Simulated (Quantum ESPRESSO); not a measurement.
**LaAg under changes of volume**

One of the cells (26.579 Å³/atom); the others are scaled copies at fixed shape and fractional positions:

```
La Ag
1.0
     3.76000    0.00000    0.00000
     0.00000    3.76000    0.00000
     0.00000    0.00000    3.76000
La Ag
1 1
Direct
  0.50000 0.50000 0.50000
  0.00000 0.00000 0.00000
```

- Program: Quantum ESPRESSO 7.5
- Functional: LDA
- Potentials or basis: GBRV 1.5 LDA
- Cutoff: 762 eV
- Density cutoff: 6095 eV
- k mesh: 7 × 7 × 7
- Occupations: fermi-dirac, width 0.05 eV
- Spin: no spin polarisation

```csv
volume (Å³/atom),energy over the lowest point (meV/atom),pressure (GPa)
24.984,2.14,1.2
25.516,0.00,-0.3
26.047,2.44,-1.5
26.579,?,?
27.110,18.90,-3.7
27.642,32.13,-4.6
28.173,48.21,-5.4
```

Q: What does the run at 26.579 Å³/atom give?

A: Energy over the lowest point 8.86 meV/atom; pressure -2.7 GPa.

Worked out: A Birch-Murnaghan fit of order 3 (a polynomial in V^(-2/3)) to the other rows has its minimum at 25.49 Å³/atom with B0 = V·E''(V) = 66 GPa and B' = 4.6. It gives 8.87 meV/atom at 26.579 Å³/atom, against the run's 8.86, and -dE/dV = -2.5 GPa, against -2.7.

Energies are extrapolated to zero smearing.

Timing: 7 timed runs behind this (LDA single point; inputs of 2 atoms) took 25 to 29 s of wall time each (median 28 s), on 2 MPI ranks of Arm Neoverse V2. Launch command: `OMP_NUM_THREADS=1 mpirun -n 2 pw.x -nk 2 -in pw.in > pw.out`. The hosts were shared, so the times are rough.
